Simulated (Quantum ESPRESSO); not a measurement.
Write the native input for Quantum ESPRESSO 7.5 that does the following.

```
Task                : single point
Functional          : PBE
Potentials or basis : SG15 PBE 1.2
Cutoff              : 1020 eV
Density cutoff      : 4082 eV
k mesh              : 6 × 6 × 6
Occupations         : fermi-dirac, width 0.05 eV
Spin                : no spin polarisation
Mixing beta         : 0.5
Most SCF iterations : 120
SCF threshold       : 4e-10 Ry
```

Crystal: AlP.

```xyz
2
Lattice="0.0000 2.7255 2.7255 2.7255 0.0000 2.7255 2.7255 2.7255 0.0000" Properties=species:S:1:pos:R:3 pbc="T T T"
P     4.0882    4.0882    4.0882
Al    0.0000    0.0000    0.0000
```

These files were run (other wordings do the same):

pw.in

```
&CONTROL
  calculation = 'scf'
  prefix = 'pwscf'
  outdir = './tmp'
  pseudo_dir = './pseudo'
  tprnfor = .true.
  tstress = .true.
  disk_io = 'nowf'
/
&SYSTEM
  ibrav = 0
  nat = 2
  ntyp = 2
  ecutwfc = 75
  nbnd = 14
  occupations = 'smearing'
  smearing = 'fd'
  degauss = 0.00367493
/
&ELECTRONS
  conv_thr = 4d-10
  electron_maxstep = 120
  mixing_beta = 0.5
/
ATOMIC_SPECIES
P     30.9738 P_ONCV_PBE-1.2.upf
Al    26.9815 Al_ONCV_PBE-1.2.upf
CELL_PARAMETERS angstrom
   0.0000000000    2.7255000000    2.7255000000
   2.7255000000    0.0000000000    2.7255000000
   2.7255000000    2.7255000000    0.0000000000
ATOMIC_POSITIONS crystal
P      0.7500000000    0.7500000000    0.7500000000
Al     0.0000000000    0.0000000000    0.0000000000
K_POINTS automatic
6 6 6 0 0 0
```

Potentials or basis: SG15 PBE 1.2.

Run with:

```bash
$ OMP_NUM_THREADS=1 mpirun -n 4 pw.x -nk 4 -in pw.in > pw.out
```

It gave:

The pressure is 2.7 GPa. The band gap on the k mesh is 1.57 eV, indirect (least direct gap 3.32 eV).

Run time: 3.1 s on 4 MPI ranks on Intel(R) Xeon(R) 6975P-C (Granite Rapids) (shared host), peak memory 0.28 GiB a rank.
